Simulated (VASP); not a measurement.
InAs: equation of state with PBE

Crystal: InAs.

```
In As
1.0
     4.31140    0.00000    0.00000
    -2.15570    3.73378    0.00000
     0.00000    0.00000    7.08879
In As
2 2
Cartesian
  0.0000 2.4892 0.0042
  2.1557 1.2446 3.5486
  0.0000 2.4892 2.6577
  2.1557 1.2446 6.2021
```

Measurements of this composition are mostly on another form, of space group No. 216.

```json
{
 "Program": "VASP 6.6.1",
 "Task": "equation of state",
 "Functional": "PBE",
 "Potentials or basis": "VASP PAW PBE potentials, release 64 (In_d, As)",
 "Cutoff": "520 eV",
 "k mesh": "7 × 7 × 4",
 "Occupations": "fermi-dirac, width 0.05 eV",
 "Spin": "no spin polarisation",
 "Further INCAR settings": "ALGO = Normal; EDIFF = 1e-07; NBANDS = 26"
}
```

```json
{"Equilibrium volume": "29.65 Å³/atom", "Bulk modulus at fixed shape and positions": "48 GPa", "Pressure derivative of the bulk modulus": "4.7"}
```

Energy against volume, from the lowest point:
| volume (Å³/atom) | energy (meV/atom) |
| --- | --- |
| 26.817 | 49.51 |
| 27.387 | 30.37 |
| 27.958 | 16.33 |
| 28.529 | 6.91 |
| 29.099 | 1.60 |
| 29.670 | 0.00 |
| 30.240 | 1.69 |

All runs of the series together: 7.8 min on 1 thread of Intel(R) Xeon(R) Platinum 8559C (Emerald Rapids), with other jobs on the host.

Caveat: the cell was scaled at fixed shape and fractional positions, which overstates the stiffness of a crystal with free parameters, most of all of layers and chains.
